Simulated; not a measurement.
Set up this calculation, as the native input.

| Quantity | Value |
| --- | --- |
| Task | band structure |
| Functional | r2SCAN |
| Potentials or basis | all-electron LAPW, scalar-relativistic |
| Cutoff | 140 eV (chosen from the basis error) |
| Basis error allowed | 0.002 eV/atom |
| k mesh | 9 × 9 × 3 |
| Occupations | fermi-dirac, width 0.05 eV |
| Spin | no spin polarisation |

The system is Pb.

```
CELL_PARAMETERS angstrom
3.52437 0.00000 0.00000
-1.76218 3.05219 0.00000
0.00000 0.00000 11.49524
ATOMIC_POSITIONS crystal
Pb 0.66667 0.33333 0.75000
Pb 0.00000 0.00000 0.50000
Pb 0.33333 0.66667 0.25000
Pb 0.00000 0.00000 0.00000
```

This isn't the form of Pb at room conditions, which is fcc.

The input as run:

input.yaml

```yaml
crystal:
  lattice:
    - [3.5243661423, 0.0, 0.0]
    - [-1.7621830712, 3.0521906115, 0.0]
    - [0.0, 0.0, 11.49524181]
  atoms:
    - { symbol: Pb, position: [0.6666666667, 0.3333333333, 0.75] }
    - { symbol: Pb, position: [0.0, 0.0, 0.5] }
    - { symbol: Pb, position: [0.3333333333, 0.6666666667, 0.25] }
    - { symbol: Pb, position: [0.0, 0.0, 0.0] }
kpoints:
  mp_grid: { grid: [9, 9, 3] }
  band_path:
    path:
      - [0.0, 0.0, 0.0]
      - [0.5, 0.0, 0.0]
      - [0.3333333333, 0.3333333333, 0.0]
      - [0.0, 0.0, 0.0]
      - [0.0, 0.0, 0.5]
      - [0.5, 0.0, 0.5]
      - [0.3333333333, 0.3333333333, 0.5]
      - [0.0, 0.0, 0.5]
    npoints: 10
scf:
  occupations: { method: fermi_dirac, width: 0.05 }
hamiltonian:
  xc: r2scan
  pseudopotentials: { kind: all_electron, lapw: { basis_error: 0.002 } }
output:
  forces: true
  stress: true
  eigenvalues: true
```

Potentials or basis: all-electron LAPW, scalar-relativistic.

The run is started by

```bash
$ dft run input.yaml --threads 2 --pin off --max-ram 8192MiB --backend cpu --events-out ev --progress --plain --runs-dir out
```

It gave:

```json
{"Pressure": "0.1 GPa", "Band gap along the path": "none (metal or under the smearing width)"}
```

Caveat: spin-orbit coupling is left out, which moves the levels of the heavy elements.

Wall time 62 s on 2 threads of Arm Neoverse N1 (shared host), peak memory 0.6 GiB.
